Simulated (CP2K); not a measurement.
# Cu2S (Fm-3m) in CP2K: settings compared

One crystal, Cu2S, is run at these levels: PBE, PBE+U; tasks: single point.

Everything below comes from runs of CP2K 2026.2. Logs are shortened: lines on timing, memory, paths and dates and some standing lists are left out, and cuts for length are marked.

## (1) The structure

Symmetry: Fm-3m, No. 225, cubic system. The conventional cell has a = 5.553 Å, b = 5.553 Å, c = 5.553 Å, α = 90.00°, β = 90.00°, γ = 90.00°. Cu (site symmetry -43m) has 4 S at 2.40 Å as nearest neighbours. Around S (site symmetry m-3m) lie 8 Cu at 2.40 Å.

The cell comes from a database or a generator and needn't be the stable form of this composition.

## (2) Single point, PBE

File cu2s_scf.inp:

```
&GLOBAL
  PROJECT cu2s_scf
  RUN_TYPE ENERGY_FORCE
  PRINT_LEVEL LOW
&END GLOBAL
&FORCE_EVAL
  METHOD QS
  STRESS_TENSOR ANALYTICAL
  &DFT
    BASIS_SET_FILE_NAME BASIS_MOLOPT
    POTENTIAL_FILE_NAME GTH_POTENTIALS
    &MGRID
      CUTOFF 450
      REL_CUTOFF 60
      NGRIDS 4
    &END MGRID
    &QS
      METHOD GPW
      EPS_DEFAULT 1.0E-9
    &END QS
    &KPOINTS
      SCHEME MONKHORST-PACK 6 6 6
      GAMMA_CENTERED T
      SYMMETRY T
      SYMMETRY_BACKEND SPGLIB
    &END KPOINTS
    &SCF
      SCF_GUESS ATOMIC
      EPS_SCF 1.0E-6
      MAX_SCF 100
      ADDED_MOS 18
      CHOLESKY OFF
      EPS_EIGVAL 1.0E-7
      &DIAGONALIZATION ON
        ALGORITHM STANDARD
      &END DIAGONALIZATION
      &MIXING ON
        METHOD BROYDEN_MIXING
        ALPHA 0.4
        BETA 1.5
        NBUFFER 8
      &END MIXING
      &SMEAR ON
        METHOD FERMI_DIRAC
        ELECTRONIC_TEMPERATURE [K] 580.226
      &END SMEAR
    &END SCF
    &XC
      &XC_FUNCTIONAL
        &GGA_X_PBE
        &END GGA_X_PBE
        &GGA_C_PBE
        &END GGA_C_PBE
      &END XC_FUNCTIONAL
    &END XC
    &PRINT
      &KPOINTS ON
      &END KPOINTS
      &MULLIKEN ON
      &END MULLIKEN
      &MO ON
        ENERGIES T
        OCCUPATION_NUMBERS T
        &EACH
          QS_SCF 0
        &END EACH
        ADD_LAST NUMERIC
      &END MO
      &E_DENSITY_CUBE ON
        STRIDE 1
      &END E_DENSITY_CUBE
      &V_HARTREE_CUBE ON
        STRIDE 1
      &END V_HARTREE_CUBE
      &ELF_CUBE ON
        STRIDE 1
      &END ELF_CUBE
    &END PRINT
  &END DFT
  &SUBSYS
    &CELL
      ABC 3.9265328432 3.9265328432 3.9265328432
      ALPHA_BETA_GAMMA 60.0000000002 60.0000000002 60.0000000000
      PERIODIC XYZ
    &END CELL
    &COORD
      Cu  1.9632664216 1.1334923970 0.8015001604
      Cu  5.8897992648 3.4004771910 2.4045004811
      S   0.0000000000 0.0000000000 0.0000000000
    &END COORD
    &KIND Cu
      BASIS_SET DZVP-MOLOPT-SR-GTH-q11
      POTENTIAL GTH-PBE-q11
    &END KIND
    &KIND S
      BASIS_SET DZVP-MOLOPT-SR-GTH-q6
      POTENTIAL GTH-PBE-q6
    &END KIND
    &PRINT
      &ATOMIC_COORDINATES ON
      &END ATOMIC_COORDINATES
      &CELL ON
      &END CELL
      &SYMMETRY ON
      &END SYMMETRY
    &END PRINT
  &END SUBSYS
  &PRINT
    &FORCES ON
    &END FORCES
    &STRESS_TENSOR ON
    &END STRESS_TENSOR
  &END PRINT
&END FORCE_EVAL
```

Potentials or basis: GTH_POTENTIALS Cu GTH-PBE-q11, S GTH-PBE-q6; DZVP-MOLOPT-SR-GTH basis.

Run with:

```sh
OMP_NUM_THREADS=1 cp2k.psmp -i cu2s_scf.inp -o cu2s_scf.out
```

cu2s_scf.out:

```text

 CP2K| version string:                                       CP2K version 2026.2
 CP2K| Input file name                                              cu2s_scf.inp

 GLOBAL| Force Environment number                                              1
 GLOBAL| Basis set file name                                        BASIS_MOLOPT
 GLOBAL| Potential file name                                      GTH_POTENTIALS
 GLOBAL| MM Potential file name                                     MM_POTENTIAL
 GLOBAL| Coordinate file name                                      __STD_INPUT__
 GLOBAL| Method name                                                        CP2K
 GLOBAL| Project name                                                   cu2s_scf
 GLOBAL| Run type                                                   ENERGY_FORCE
 GLOBAL| FFT library                                                       FFTW3
 GLOBAL| Diagonalization library                                       ScaLAPACK
 GLOBAL| Cholesky decomposition library                                ScaLAPACK
 GLOBAL| DGEMM library                                                      BLAS
 GLOBAL| Direct generalized diagonalization requested                          F
 GLOBAL| Matrix multiplication library                                 ScaLAPACK
 GLOBAL| Global print level                                                  LOW
 GLOBAL| Total number of message passing processes                             1
 GLOBAL| Number of threads for this process                                    1
 GLOBAL| CPU model name                                                  UNKNOWN

 CELL| Volume [angstrom^3]:                                            42.806794
 CELL| Vector a [angstrom]:       3.927     0.000     0.000   |a| =     3.926533
 CELL| Vector b [angstrom]:       1.963     3.400     0.000   |b| =     3.926533
 CELL| Vector c [angstrom]:       1.963     1.133     3.206   |c| =     3.926533
 CELL| Angle (b,c), alpha [degree]:                                    60.000000
 CELL| Angle (a,c), beta  [degree]:                                    60.000000
 CELL| Angle (a,b), gamma [degree]:                                    60.000000
 CELL| Numerically orthorhombic:                                              NO
 CELL| Periodicity                                                           XYZ

 CELL_REF| Volume [angstrom^3]:                                        42.806794
 CELL_REF| Vector a [angstrom     3.927     0.000     0.000   |a| =     3.926533
 CELL_REF| Vector b [angstrom     1.963     3.400     0.000   |b| =     3.926533
 CELL_REF| Vector c [angstrom     1.963     1.133     3.206   |c| =     3.926533
 CELL_REF| Angle (b,c), alpha [degree]:                                60.000000
 CELL_REF| Angle (a,c), beta  [degree]:                                60.000000
 CELL_REF| Angle (a,b), gamma [degree]:                                60.000000
 CELL_REF| Numerically orthorhombic:                                          NO
 CELL_REF| Periodicity                                                       XYZ
[... 9 lines left out ...]
 TOTAL NUMBERS AND MAXIMUM NUMBERS

  Total number of            - Atomic kinds:                                   2
                             - Atoms:                                          3
                             - Shell sets:                                     3
                             - Shells:                                        19
                             - Primitive Cartesian functions:                 16
                             - Cartesian basis functions:                     74
                             - Spherical basis functions:                     63

  Maximum angular momentum of- Orbital basis functions:                        3
                             - Local part of the GTH pseudopotential:          0
                             - Non-local part of the GTH pseudopotential:      4

 MODULE QUICKSTEP: ATOMIC COORDINATES IN ANGSTROM

   Atom Kind Element         X             Y             Z       Z(eff)     Mass
      1    1 Cu   29      1.963266      1.133492      0.801500  11.0000  63.5460
      2    1 Cu   29      5.889799      3.400477      2.404500  11.0000  63.5460
      3    2 S    16      0.000000      0.000000      0.000000   6.0000  32.0650

 Crystal Symmetry Information
       International Symbol:                                               Fm-3m
       Point Group Symbol:                                                  m-3m
       Schoenflies Symbol:                                                  Oh^5
       Number of Symmetry Operations:                                         48

 SCF PARAMETERS         Density guess:                                    ATOMIC
                        --------------------------------------------------------
                        max_scf:                                             100
[... 7 lines left out ...]
                        --------------------------------------------------------
                        level_shift [a.u.]:                             0.000000
                        added MOs                                        18    0
                        --------------------------------------------------------
                        Mixing method:                            BROYDEN_MIXING
[... 11 lines left out ...]
 *******************************************************************************
 BRILLOUIN| K-point scheme                                        Monkhorst-Pack
 BRILLOUIN| K-Point grid                                             6    6    6
 BRILLOUIN| Gamma-centered k-point mesh                                     ON
 BRILLOUIN| K-point symmetry accuracy                               0.100000E-05
 BRILLOUIN| K-Point point group symmetrization                                ON
 BRILLOUIN| Symmetry backend                                             SPGLIB
 BRILLOUIN| Symmetry reduction method                                    SPGLIB
 BRILLOUIN| Wavefunction type                                            COMPLEX
 BRILLOUIN| List of Kpoints [2 Pi/Bohr]                                       16
 BRILLOUIN| Number           Weight            X              Y              Z
 BRILLOUIN|     1           0.03704       -0.33333       -0.33333       -0.33333
 BRILLOUIN|     2           0.11111       -0.33333       -0.33333       -0.16667
 BRILLOUIN|     3           0.02778       -0.33333       -0.33333        0.00000
 BRILLOUIN|     4           0.11111       -0.33333       -0.33333        0.16667
 BRILLOUIN|     5           0.05556       -0.33333       -0.33333        0.33333
 BRILLOUIN|     6           0.11111       -0.33333       -0.33333        0.50000
[... 8 lines left out ...]
 BRILLOUIN|    15           0.01852        0.00000        0.00000        0.50000
 BRILLOUIN|    16           0.01389        0.00000        0.50000        0.50000
 *******************************************************************************

 Extrapolation method: initial_guess

 Number of electrons:                                                         28
 Number of occupied orbitals:                                                 14
 Number of molecular orbitals:                                                32

 Number of orbital functions:                                                 63
 Number of independent orbital functions:                                     63

 SCF WAVEFUNCTION OPTIMIZATION

  Step     Update method      Time    Convergence         Total energy    Change
  ------------------------------------------------------------------------------
     1 NoMix/Diag. 0.40E+00    2.2     0.51058572      -106.6275515793 -1.07E+02
     2 Broy./Diag. 0.40E+00    2.7     0.19231487      -108.0417305339 -1.41E+00
     3 Broy./Diag. 0.40E+00    2.7     0.01201161      -106.3858018689  1.66E+00
     4 Broy./Diag. 0.40E+00    2.8     0.02674194      -106.4562983009 -7.05E-02
     5 Broy./Diag. 0.40E+00    2.8     0.00225290      -106.4891481970 -3.28E-02
     6 Broy./Diag. 0.40E+00    2.8     0.00172599      -106.4579477665  3.12E-02
     7 Broy./Diag. 0.40E+00    2.8     0.00055314      -106.4645586247 -6.61E-03
     8 Broy./Diag. 0.40E+00    2.8     0.00028553      -106.4694228841 -4.86E-03
     9 Broy./Diag. 0.40E+00    2.8     0.00010901      -106.4664699680  2.95E-03
    10 Broy./Diag. 0.40E+00    2.8     0.00011073      -106.4663069807  1.63E-04
    11 Broy./Diag. 0.40E+00    2.8     0.00000453      -106.4677354049 -1.43E-03
    12 Broy./Diag. 0.40E+00    2.8     0.00000296      -106.4677714027 -3.60E-05
    13 Broy./Diag. 0.40E+00    2.8     0.00000027      -106.4677610088  1.04E-05

  *** SCF run converged in    13 steps ***

  Electronic density on regular grids:        -27.9999996152        0.0000003848
  Core density on regular grids:               27.9999999688       -0.0000000312
  Total charge density on r-space grids:        0.0000003535
  Total charge density g-space grids:           0.0000003535

  Overlap energy of the core charge distribution:               0.00000000247603
  Self energy of the core charge distribution:               -152.98510001321912
  Core Hamiltonian energy:                                     49.32126083693745
  Hartree energy:                                              15.09891852308177
  Exchange-correlation energy:                                -17.90279606325229
  Electronic entropic energy:                                  -0.00004429491295
  Fermi energy:                                                 0.24660210441224

  Total energy:                                              -106.46776100884519
  Total energy (extrapolated to T->0):                       -106.46773886138871

 MO| EIGENVALUES AND OCCUPATION NUMBERS FOR K POINT 1
 MO|
 MO|  Index      Eigenvalue [a.u.]        Eigenvalue [eV]             Occupation
 MO|      1              -0.298745              -8.129267               2.000000
 MO|      2              -0.021207              -0.577077               2.000000
 MO|      3               0.039271               1.068620               2.000000
 MO|      4               0.039271               1.068623               2.000000
 MO|      5               0.119225               3.244269               2.000000
 MO|      6               0.119225               3.244275               2.000000
[... 518 lines left out ...]
 MO|     31               1.278364              34.786049               0.000000
 MO|     32               1.278369              34.786178               0.000000
 MO| Sum:                                                              28.107755
 MO| E(Fermi):            0.246602 a.u.          6.710385 eV

 [... the levels of further k-points ...]

 The electron density is written in Cube    file format to the file:

 cu2s_scf-ELECTRON_DENSITY-1_0.cube

 !-----------------------------------------------------------------------------!
                     Mulliken Population Analysis

 #  Atom  Element  Kind  Atomic population                           Net charge
       1     Cu       1         11.074847                             -0.074847
       2     Cu       1         11.074851                             -0.074851
       3     S        2          5.850302                              0.149698
 # Total charge                             28.000000                  0.000000

 !-----------------------------------------------------------------------------!

               ----- ELF is computed on the real space grid -----

 ELF is written in Cube    file format to the file:

 cu2s_scf-ELF_S1-1_0.cube

 ENERGY| Total FORCE_EVAL ( QS ) energy [hartree]           -106.467757593796875

 FORCES| Atomic forces [hartree/bohr]
 FORCES|   Atom     x               y               z               |f|
 FORCES|      1  5.86827929E-07  3.54377293E-07  2.38284943E-07   7.25761667E-07
 FORCES|      2 -5.86111923E-07 -3.52349452E-07 -2.37484783E-07   7.23931174E-07
 FORCES|      3 -7.13586503E-10 -2.02784547E-09 -7.85316032E-10   2.28868614E-09
 FORCES| Sum     2.41973512E-12 -5.37362122E-15  1.48446210E-11
 FORCES| Total atomic force                                       1.50405425E-11

 STRESS| Analytical stress tensor [bar]
 STRESS|                        x                   y                   z
 STRESS|      x        2.67168514080E+04  -3.46928663430E+00  -2.51217880975E+00
 STRESS|      y       -3.46928663430E+00   2.67212258748E+04  -7.87861153629E-01
 STRESS|      z       -2.51217880975E+00  -7.87861153629E-01   2.67214450014E+04
 STRESS| 1/3 Trace                                             2.67198407614E+04
 STRESS| Determinant                                           1.90766266946E+13

 STRESS| Eigenvectors and eigenvalues of the analytical stress tensor [bar]
 STRESS|                        1                   2                   3
 STRESS| Eigenvalues   2.67140352770E+04   2.67221077679E+04   2.67233792394E+04
 STRESS|      x           0.835544434145     -0.059417363235     -0.546200581760
 STRESS|      y           0.439286050006     -0.524842655730      0.729087068186
 STRESS|      z           0.329989795053      0.849122937902      0.412428141000
```

Wall time 55 s (1 thread of Arm Neoverse V2, shared host); peak memory 0.34 GiB.

Results:

- Free energy: -2897.1350 eV
- Pressure: 2.7 GPa
- Band gap on the k mesh: none (metal or under the smearing width)
- Mulliken charges: Cu -0.07; S +0.15 e

Caveat: Mulliken charges move with the basis; the basis of atomic orbitals isn't converged, which shifts pressures, moduli and gaps; the run has no spin polarisation. With open d or f shells a metallic result of PBE can be an artefact of self-interaction; +U or a hybrid may open a gap.

## (3) Single point, PBE+U

Changes to cu2s_scf.inp since step 2:

```diff
@@ -11,2 +11,3 @@
     POTENTIAL_FILE_NAME GTH_POTENTIALS
+    PLUS_U_METHOD MULLIKEN
     &MGRID
@@ -93,2 +94,6 @@
       POTENTIAL GTH-PBE-q11
+      &DFT_PLUS_U
+        L 2
+        U_MINUS_J [eV] 2.0
+      &END DFT_PLUS_U
     &END KIND
```

Potentials or basis: GTH_POTENTIALS Cu GTH-PBE-q11, S GTH-PBE-q6; DZVP-MOLOPT-SR-GTH basis.

Run with:

```sh
OMP_NUM_THREADS=1 cp2k.psmp -i cu2s_scf.inp -o cu2s_scf.out
```

Wall time 55 s (1 thread of Arm Neoverse V2, shared host); peak memory 0.34 GiB.

The run converged. Its results:

```
Free energy            : -2897.1606 eV
Band gap on the k mesh : none (metal or under the smearing width)
Mulliken charges       : Cu -0.06; S +0.12 e
```

Levels at points of the mesh, in eV from the Fermi level:
| k point | band 11 | band 12 | band 13 | band 14 | band 15 | band 16 | band 17 | band 18 |
| --- | --- | --- | --- | --- | --- | --- | --- | --- |
| (0.00, 0.00, 0.00) | -2.39 | -0.31 | -0.04 | -0.04 | -0.04 | 3.98 | 3.98 | 3.98 |
| (0.00, 0.00, 0.50) | -3.21 | -2.96 | -0.69 | -0.69 | 1.12 | 5.27 | 5.27 | 6.68 |
| (0.00, 0.50, 0.50) | -2.56 | -2.55 | -2.43 | -2.08 | 2.09 | 2.62 | 8.04 | 10.18 |

Caveat: Mulliken charges move with the basis; the U term came out negative, which shows unphysical Mulliken occupations; this program's U acts on Mulliken populations of all basis functions of the shell, so it isn't the U of plane-wave codes; energies scatter by some meV and the pressure isn't listed; the basis of atomic orbitals isn't converged, which shifts pressures, moduli and gaps; the run has no spin polarisation; U without spin polarisation on a metal has little footing.
